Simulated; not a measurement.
BiPt:

```
Bi Pt
1.0
     4.31500    0.00000    0.00000
    -2.15750    3.73690    0.00000
     0.00000    0.00000    5.49000
Bi Pt
2 2
Direct
  0.66667 0.33333 0.75000
  0.33333 0.66667 0.25000
  0.00000 0.00000 0.50000
  0.00000 0.00000 0.00000
```

```yaml
Program: an electronic-structure code
Task: single point
Functional: PBE
Potentials_or_basis: built-in PAW
Cutoff: "420 eV (not typed: the program's choice for these potentials)"
k_mesh: 7 × 7 × 5
Occupations: fermi-dirac, width 0.05 eV
Spin: no spin polarisation
```

On this cell: pressure 8.3 GPa; largest force under 0.003 eV/Å; band gap on the k mesh none (metal or under the smearing width).

The same run follows on a disturbed copy (atoms moved at random, drawn with an rms of 0.05 Å):

```
CELL_PARAMETERS angstrom
4.31500 0.00000 0.00000
-2.15750 3.73690 0.00000
0.00000 0.00000 5.49000
ATOMIC_POSITIONS crystal
Bi 0.66345 0.34581 0.74434
Bi 0.33459 0.66175 0.25848
Pt 0.99613 0.00007 0.50483
Pt 0.00007 0.00433 0.98904
```

Problem. What does the disturbed cell give?

Solution. The energy (extrapolated to zero smearing) moves by +20.4 meV/atom; pressure 8.8 GPa; largest force 1.119 eV/Å; band gap on the k mesh none (metal or under the smearing width).

Forces in eV/Å, atoms in the order of the input:
```
Bi   0.250 -0.362  0.336
Bi  -0.231  0.218 -0.457
Pt   0.019  0.103 -0.996
Pt  -0.039  0.042  1.117
```

Stress tensor (GPa, compression positive):
```
 7.76  0.70  0.12
 0.70  9.43 -0.11
 0.12 -0.11  9.29
```

Caveats: spin-orbit coupling is left out, which moves the levels of the heavy elements.

Of two timed runs behind this (PBE single point; inputs of 4 atoms), the shorter took 3.5 s of wall time and the longer 18 s, on 2 threads of AMD EPYC 7B13 (Zen 3). Launch command: `dft run input.yaml --threads 2 --pin off --max-ram 5120MiB --backend cpu --events-out ev --progress --plain --runs-dir out`. The hosts were shared with other jobs. The program was a development build.
